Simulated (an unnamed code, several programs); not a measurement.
An 8-atom cell of LaO2H (P2_1/m) from a materials database, relaxed with r2SCAN in the unnamed code (plane waves, PAW): the symmetry is P2_1/m (No. 11, monoclinic); a = 4.448 Å, b = 3.943 Å, c = 6.425 Å, β = 107.3° in the conventional setting, 13.44 Å³ an atom. La is surrounded by 7 O at 2.40–2.63 Å; H is surrounded by 1 O at 0.96 Å; O is surrounded by 4 La at 2.40–2.43 Å; O is surrounded by 1 H at 0.96 Å and 3 La at 2.55–2.63 Å. The cell was then scaled with its shape and fractional coordinates held, which makes it stiffer than a relaxed compression. Spin-unpolarised throughout; all numbers are computed.

| V (Å³/atom) | E (meV/atom) |
| --- | --- |
| 12.637 | 21.16 |
| 13.040 | 5.02 |
| 13.443 | 0.00 |
| 14.250 | 17.16 |

Problem. Pass a cubic E = c₀ + c₁u + c₂u² + c₃u³, with u = V − 13.342 Å³, through these points.

Solution. c₀ = 0.30, c₁ = -6.014, c₂ = 30.659, c₃ = -3.9469 (meV and Å³).

Problem. Where is the minimum, and what bulk modulus follows?

Solution. dE/du = 0 at u = +0.100, so V₀ = 13.44 Å³. B = V₀ d²E/dV² = 13.44 × (2c₂ + 6c₃u) = 13.44 × 58.949 = 792 meV/Å³, and 1 meV/Å³ is 0.16022 GPa: 127 GPa. A third-order Birch-Murnaghan fit to all five points gives 13.44 Å³ and 126 GPa.

Problem. Predict the energy and the pressure at the withheld volume, 13.847 Å³.

Solution. With u = +0.505: E ≈ 4.57 meV and P = −dE/dV ≈ -3.51 GPa. The run gives 4.50 meV and, from its stress, -3.49 GPa.

Cost: 5 of the runs behind this (r2SCAN single point; inputs of 8 atoms) took 17 to 20 s of wall time each (median 20 s), on 2 threads of Arm Neoverse V1. Launch command: `dft run input.yaml --threads 2 --pin off --max-ram 3686MiB --backend cpu --events-out ev --progress --plain --runs-dir out`. The hosts were shared, and the unnamed code was a development build.
